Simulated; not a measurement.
WO3 with vanadium replacing W: gradients before and after relaxing the atoms

Start: a supercell of WO3 (space group P6/mmm) built from a Materials Project structure (computed, not necessarily an observed phase), with all atoms left at the host's positions.

Space group Immm (No. 71); a = 7.4029, b = 7.6128, c = 12.8223 Å.

```
site  Wyckoff  site symmetry       x       y       z
   V       2b            mmm  0.5000  0.0000  0.0000
  W2       2c            mmm  0.5000  0.5000  0.0000
  W3       8m            .m.  0.7500  0.5000  0.2500
  O7       8m            .m.  0.8213  0.5000  0.3929
  O8       8m            .m.  0.3213  0.5000  0.8929
 O13       4j            mm2  0.0000  0.5000  0.7858
 O14       4i            mm2  0.5000  0.5000  0.2858
 O15       8k             -1  0.2500  0.2500  0.7500
 O19       4h            m2m  0.5000  0.2500  0.0000
```

One atom of each set is listed; the run and its k-mesh use a cell of 24 atoms with edges of 8.32, 8.32, 7.40 Å.

The numbers come from a DFT calculation (PBE, plane waves and PAW, scalar-relativistic, 420 eV cutoff, Γ-centred 4×4×4 k-points, Fermi–Dirac smearing 0.01 eV, cell charge -1).

The largest force at the start is 1.3 eV/Å. Relaxing the ions at fixed cell moves them by 0.061 Å at most (atom 6, W) and 0.034 Å rms.

```json
{"site": "V", "moved (Å)": "0.000", "first shell before": "6 O at 1.90–1.91 Å", "first shell after": "6 O at 1.84–1.89 Å", "V_zz before (10²¹ V/m²)": "1.62", "η before": "0.95"}
{"site": "W2", "moved (Å)": "0.000", "first shell before": "6 O at 1.90–1.91 Å", "first shell after": "6 O at 1.91–1.96 Å", "V_zz before (10²¹ V/m²)": "10.30", "η before": "0.36"}
{"site": "W3", "moved (Å)": "0.061", "first shell before": "6 O at 1.90–1.91 Å", "first shell after": "6 O at 1.85–1.96 Å", "V_zz before (10²¹ V/m²)": "-10.24", "η before": "0.86"}
{"site": "O7", "moved (Å)": "0.018", "first shell before": "1 V at 1.91 Å, 1 W at 1.91 Å, angle 152°", "first shell after": "1 W at 1.85 Å, 1 V at 1.89 Å, angle 153°", "V_zz before (10²¹ V/m²)": "3.09", "η before": "0.41"}
{"site": "O8", "moved (Å)": "0.007", "first shell before": "2 W at 1.91 Å, angle 152°", "first shell after": "2 W at 1.91–1.96 Å, angle 152°", "V_zz before (10²¹ V/m²)": "3.02", "η before": "0.63"}
{"site": "O13", "moved (Å)": "0.013", "first shell before": "2 W at 1.91 Å, angle 152°", "first shell after": "2 W at 1.91 Å, angle 148°", "V_zz before (10²¹ V/m²)": "2.87", "η before": "0.15"}
{"site": "O14", "moved (Å)": "0.049", "first shell before": "2 W at 1.91 Å, angle 152°", "first shell after": "2 W at 1.92 Å, angle 153°", "V_zz before (10²¹ V/m²)": "2.84", "η before": "0.09"}
{"site": "O15", "moved (Å)": "0.000", "first shell before": "2 W at 1.90 Å, angle 180°", "first shell after": "2 W at 1.90 Å, angle 180°", "V_zz before (10²¹ V/m²)": "3.31", "η before": "0.44"}
{"site": "O19", "moved (Å)": "0.059", "first shell before": "1 V at 1.90 Å, 1 W at 1.90 Å, angle 180°", "first shell after": "1 V at 1.84 Å, 1 W at 1.96 Å, angle 180°", "V_zz before (10²¹ V/m²)": "3.44", "η before": "0.17"}
```

Problem. How do the gradients change?

Solution. 

```
site  V_zz after  η after  change of V_zz
   V       -4.02     0.83               –
  W2      -19.41     0.90               –
  W3        9.63     0.89               –
  O7        2.81     0.83           -0.28
  O8        2.96     0.00           -0.06
 O13        3.13     0.03           +0.26
 O14        2.97     0.18           +0.13
 O15        3.49     0.49           +0.18
 O19        3.59     0.20           +0.15
```

The largest change of V_zz along a kept axis is on O7, from 3.09 to 2.81. The whole tensor moves most on W2, by 21.80 along its most changed direction. In per cent, |V_zz| changes by -9 to +9 on O (all sites that start above 0.5, bar those whose gradient vanishes or changes sign or whose main axis turns by over 40°). Where |V_zz| stays above 0.1 and the axes keep their order, η moves most on O8, from 0.63 to 0.00. On W2, W3, V the largest principal value lies along another axis in the second run, so the two V_zz can't be compared directly. The host's own positions weren't relaxed first, so part of the change far from the defect can be the host's relaxation.

The defect repeats with the cell of 24 atoms, so it feels its images: sites between two images don't show the values beside a lone defect, and zeros or small values of η there can come from the images' arrangement. O and W carry a gradient in the pure host already, so the values there aren't the defect's effect alone. A uniform background compensates the cell's charge. Without spin–orbit coupling the gradients at and beside W can be off by some per cent, at some sites by more.
Before: The neighbours have not yet relaxed around the defect (largest force 1.3 eV/Å), so a real crystal will differ.
After: The relaxation keeps the site symmetry mmm of the start, so the impurity can't leave its site; a start off the site could end lower.

Cost: of two timed runs behind this (inputs of 24 atoms), the shorter needed 96 s of wall time and the longer 5.5 min, on one thread of Arm Neoverse V2. Launch command: `dft run input.yaml --threads 1 --pin off --max-ram 3072MiB --backend cpu --events-out ev --progress --plain --runs-dir out`. The machines were shared, and the program was a development build.
